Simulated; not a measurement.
**GaN: symmetry broken, then relaxed**

The calculation used an electronic-structure code, DFT PBE, scalar-relativistic, plane waves, PAW. Settings: plane waves to 420 eV, k-mesh 8×8×8 (Γ-centred), Gaussian smearing 0.05 eV. No spin polarisation. Energies are free energies at this smearing, counted from the undisturbed cell; pressure is positive in compression.

Reference structure (relaxed at this level; this zinc-blende form isn't the usual structure):

```yaml
crystal:
  lattice:
    - [0.00000, 2.27424, 2.27424]
    - [2.27424, 0.00000, 2.27424]
    - [2.27424, 2.27424, 0.00000]
  atoms:
    - { symbol: Ga, position: [0.00000, 0.00000, 0.00000] }
    - { symbol: N, position: [0.75000, 0.75000, 0.75000] }
```

The atoms are displaced (Å, in the unstrained cell):

```
atom ux uy uz
 Ga1  -0.044  -0.049   0.280
  N2   0.044   0.049  -0.280
```

The cell is strained by (-0.0083, -0.0230, -0.0256, 0.0356, 0.0294, 0.0180) (xx, yy, zz, yz, xz, xy; engineering shear). Cell and atoms are then relaxed.

Question: Does the relaxation return to the undisturbed structure?

Answer: Yes (up to a choice of domain or origin): same space group and volume, and an energy 0.0 meV/atom from it. The disturbance itself cost 878.9 meV/atom. The final space group reads F-43m (tolerance 0.05 Å) and the volume changes by -0.01 %.

Final structure:

```
Ga N
1.0
     0.00002    2.27412    2.27410
     2.27432    0.00005    2.27407
     2.27431    2.27408    0.00006
Ga N
1 1
Direct
  0.00000 0.00000 0.00000
  0.75000 0.75000 0.75000
```

The relaxation, step by step (energy from the first step; small jumps at an unchanged geometry come where the plane waves are selected anew for the new cell):

```tsv
step	ΔE (meV/atom)	largest force component (eV/Å)	pressure (GPa)
1	0.0	4.782	40.05
2	-362.8	3.768	15.90
3	-707.6	1.171	-5.69
4	-865.9	0.289	1.86
5	-875.8	0.007	-0.06
6	-875.8	0.009	-0.18
7	-875.9	0.000	0.00
8	-878.9	0.002	0.36
9	-878.9	0.000	0.02
10	-878.9	0.000	0.02
```

Frames along the relaxation (Å, eV/Å):

```xyz
2
Lattice="0.054 2.262 2.256 2.289 0.061 2.249 2.276 2.242 0.074" Properties=species:S:1:pos:R:3:forces:R:3 pbc="T T T" step=1
Ga   -0.040   -0.043    0.271   -0.831   -0.065   -4.782
N     3.503    3.467    3.164    0.831    0.065    4.782
2
Lattice="0.022 2.304 2.192 2.325 0.023 2.192 2.352 2.331 -0.009" Properties=species:S:1:pos:R:3:forces:R:3 pbc="T T T" step=2
Ga   -0.013   -0.016    0.222   -0.246    0.043   -3.768
N     3.537    3.510    3.059    0.246   -0.043    3.768
2
Lattice="-0.075 2.314 2.079 2.302 -0.078 2.082 2.354 2.369 -0.140" Properties=species:S:1:pos:R:3:forces:R:3 pbc="T T T" step=3
Ga    0.067    0.071    0.084   -0.515   -0.653   -1.171
N     3.368    3.383    2.932    0.515    0.653    1.171
2
Lattice="-0.024 2.278 2.191 2.276 -0.024 2.191 2.283 2.285 -0.035" Properties=species:S:1:pos:R:3:forces:R:3 pbc="T T T" step=4
Ga    0.009    0.012    0.015   -0.091   -0.163   -0.289
N     3.392    3.393    3.246    0.091    0.163    0.289
2
Lattice="0.000 2.275 2.267 2.277 0.000 2.267 2.276 2.275 0.000" Properties=species:S:1:pos:R:3:forces:R:3 pbc="T T T" step=5
Ga    0.000    0.000    0.000    0.007    0.002    0.002
N     3.415    3.413    3.400   -0.007   -0.002   -0.002
2
Lattice="0.001 2.275 2.272 2.277 0.001 2.272 2.276 2.274 0.002" Properties=species:S:1:pos:R:3:forces:R:3 pbc="T T T" step=6
Ga   -0.001   -0.001    0.000    0.009    0.007    0.004
N     3.416    3.413    3.409   -0.009   -0.007   -0.004
2
Lattice="0.001 2.273 2.273 2.275 0.002 2.272 2.275 2.273 0.002" Properties=species:S:1:pos:R:3:forces:R:3 pbc="T T T" step=7
Ga    0.000    0.000    0.000    0.000    0.000    0.000
N     3.414    3.411    3.411    0.000    0.000    0.000
2
Lattice="0.001 2.273 2.273 2.275 0.002 2.272 2.275 2.273 0.002" Properties=species:S:1:pos:R:3:forces:R:3 pbc="T T T" step=8
Ga    0.000    0.000    0.000   -0.002   -0.001   -0.001
N     3.414    3.411    3.411    0.002    0.001    0.001
2
Lattice="0.000 2.274 2.274 2.274 0.000 2.274 2.274 2.274 0.000" Properties=species:S:1:pos:R:3:forces:R:3 pbc="T T T" step=9
Ga    0.000    0.000    0.000    0.000    0.000    0.000
N     3.412    3.411    3.411    0.000    0.000    0.000
2
Lattice="0.000 2.274 2.274 2.274 0.000 2.274 2.274 2.274 0.000" Properties=species:S:1:pos:R:3:forces:R:3 pbc="T T T" step=10
Ga    0.000    0.000    0.000    0.000    0.000    0.000
N     3.412    3.411    3.411    0.000    0.000    0.000
```

Wall-clock times with 2 atoms in the input, where recorded: PBE single point (2 runs), 0.56 to 2.5 s each on 1 to 2 threads; PBE cell relaxation, 24 s on 2 threads. They ran on AMD EPYC 9R45 (Zen 5) or Intel Xeon 6975P-C (Granite Rapids). Launch command of the longest: `dft run input.yaml --threads 2 --pin off --max-ram 5120MiB --backend cpu --events-out ev --progress --plain --runs-dir out`. Each time covers all that its run computed. The hosts were shared, so the times are rough. The program was a development build.
